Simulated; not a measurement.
Crystal: CdTe.

```
Te Cd
1.0
     3.06529   -3.09461    0.00000
     3.06529    3.09461    0.00000
     0.00000    0.00000    6.09065
Te Cd
2 2
Direct
  0.23386 0.76614 0.25000
  0.76614 0.23386 0.75000
  0.72297 0.27703 0.25000
  0.27703 0.72297 0.75000
```

Measurements of this composition are mostly on another form, of space group No. 216.

* Program: an electronic-structure code
* Task: single point
* Functional: PBE
* Potentials or basis: built-in PAW
* Cutoff: 420 eV (not typed: the program's choice for these potentials)
* k mesh: 6 × 6 × 5
* Occupations: fermi-dirac, width 0.05 eV
* Spin: no spin polarisation

On this cell: pressure -0.2 GPa; largest force 0.040 eV/Å; band gap on the k mesh none (metal or under the smearing width).

The same run follows on a disturbed copy (atoms moved at random, drawn with an rms of 0.05 Å):

```
CELL_PARAMETERS angstrom
3.06529 -3.09461 0.00000
3.06529 3.09461 0.00000
0.00000 0.00000 6.09065
ATOMIC_POSITIONS crystal
Te 0.22655 0.77989 0.24647
Te 0.76069 0.21267 0.74811
Cd 0.72283 0.27762 0.24915
Cd 0.26753 0.71178 0.76020
```

Problem. What does the disturbed cell give?

Solution. The energy (extrapolated to zero smearing) moves by +3.7 meV/atom; pressure -0.3 GPa; largest force 0.208 eV/Å; band gap on the k mesh none (metal or under the smearing width).

Forces on the atoms (eV/Å):
```
Te  -0.088 -0.134  0.133
Te   0.088  0.127 -0.045
Cd   0.033  0.022  0.021
Cd  -0.033 -0.016 -0.109
```

Stress tensor (GPa, compression positive):
```
-0.25  0.02 -0.01
 0.02 -0.38 -0.03
-0.01 -0.03 -0.19
```

Timing: of two timed runs behind this (PBE single point; inputs of 4 atoms), the shorter took 9.2 s of wall time and the longer 29 s, on 2 threads of Intel Xeon at 2.5 GHz (Skylake/Cascade Lake). Launch command: `dft run input.yaml --threads 2 --pin off --max-ram 5120MiB --backend cpu --events-out ev --progress --plain --runs-dir out`. The hosts were shared, and the program was a development build.
